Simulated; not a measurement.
# SCF settings and convergence: V

The cell (1 atom) is V as an experimental structure (space group Im-3m). Source: COD entry 4309916; it may be a high-temperature, high-pressure or metastable form.

```
V
1.0
    -1.51390    1.51390    1.51390
     1.51390   -1.51390    1.51390
     1.51390    1.51390   -1.51390
V
1
Direct
  0.00000 0.00000 0.00000
```

Atoms are numbered from 1 in the order listed.

Computed with DFT, r2SCAN, PAW, plane waves, scalar-relativistic.

- Plane-wave cutoff: 500 eV
- k-point mesh: 11×11×11 (Γ-centred)
- Occupations: Fermi–Dirac smearing, 0.1 eV
- Valence electrons: 13
- Spin: collinear, starting moments V1 2.00 μB

The total moment includes the space between the atomic spheres.

The starting density is a sum of atomic densities. β is the mixing step of the charge; the magnetisation has a step of its own, which the program sets unless it is named.

r2SCAN tends to overstate moments and magnetic energies in itinerant metals. A small moment in a metal is sensitive to the mesh and the smearing. With one magnetic atom in the cell its copies can only be parallel; orders in a larger cell may lie lower. Only one magnetic start was run, with no search, so the state need not be the lowest.

Command:
```sh
dft run input.yaml --threads 2 --pin off --max-ram 5120MiB --backend cpu --events-out ev --progress --plain --runs-dir out
```

Machine: 2 threads of Arm Neoverse V2, with other jobs on the host.

Each row changes the named settings. The search for lower states is off throughout, and rows that name a mixer don't switch to direct minimisation unless they say so. “A, then B” is a new run with the settings A changed by B. Counts include iterations that the program adds to test a close or to solve more bands, and some failed runs stop two short of their limit.

```csv
settings,iteration limit,outcome,wall time (s),result against the default run
default SCF settings,default,converged in 25 iterations,3.6,reference
tetrahedron occupations,60,converged in 18 iterations,2.9,"free energy shifted by +26.1 meV/atom, zero-width estimate shifted by -1.1 meV/atom, pressure -6.2 GPa against -7.5, moments V1 0.50 μB against V1 0.21"
"linear mixing, β 0.4, Kerker",60,not converged after 60 iterations,6.9,slow
"linear mixing, β 0.4, Kerker, then preconditioner removed",60,not converged after 60 iterations,7.3,slow
"linear mixing, β 0.4, Kerker, then mixing history raised to 8",60,converged in 28 iterations,4.3,the same free energy
"linear mixing, β 0.4, Kerker, then iteration limit raised to 200",200,converged in 148 iterations,17,the same free energy
"linear mixing, β 0.3, no preconditioner",60,not converged after 60 iterations,6.9,slow
"linear mixing, β 0.3, no preconditioner, then β lowered to 0.075",60,not converged after 60 iterations,5.6,slow
"linear mixing, β 0.3, no preconditioner, then mixing history raised to 8",60,converged in 30 iterations,4.4,the same free energy
"linear mixing, β 0.3, no preconditioner, then Kerker preconditioner added",60,not converged after 60 iterations,6.6,slow
k-point mesh 6x6x6,60,converged in 16 iterations,1.4,"free energy shifted by +4.8 meV/atom, pressure -4.8 GPa against -7.5, moments V1 0.59 μB against V1 0.21"
cutoff 60 eV,60,converged in 13 iterations,0.55,"free energy shifted by +351800 meV/atom, so these numbers say nothing of the material, pressure -4488.6 GPa against -7.5, moments V1 0.00 μB against V1 0.21"
"Broyden, β 0.7, history 16, no preconditioner",60,converged in 23 iterations,3.6,the same free energy
misspelt key scf.maxiter,default,input refused,0.02,"YAML parse error: error: line 20 column 3: unknown field `maxiter`, expected one of max_iter, algorithm, n_extra_bands, self_checks, convergence, lower_state_search, omitted_lower_state_checks, lower_solution_reach, mixing, [...]"
"Broyden, β 1.0, history 8, no preconditioner",60,converged in 21 iterations,3.6,the same free energy
"linear mixing, β 0.05, no preconditioner",60,not converged after 60 iterations,5.5,slow
"linear mixing, β 0.05, no preconditioner, then Kerker preconditioner added",60,not converged after 60 iterations,6.2,slow
"linear mixing, β 0.05, no preconditioner, then β raised to 0.5",60,not converged after 60 iterations,7.8,slow
"linear mixing, β 0.05, no preconditioner, then mixing history raised to 8",60,not converged after 60 iterations,7.7,slow
```

With the default settings (Broyden mixing, preconditioner none) the run converges, spin-polarised, site moments V1 0.21 μB, total 0.25 μB per cell, no gap on the k-mesh. At the default threshold and band count the same state takes 21 iterations at best (“Broyden, β 1.0, history 8, no preconditioner”) and 148 at worst (“linear mixing, β 0.4, Kerker, then iteration limit raised to 200”). 10 of 19 runs gave no result.
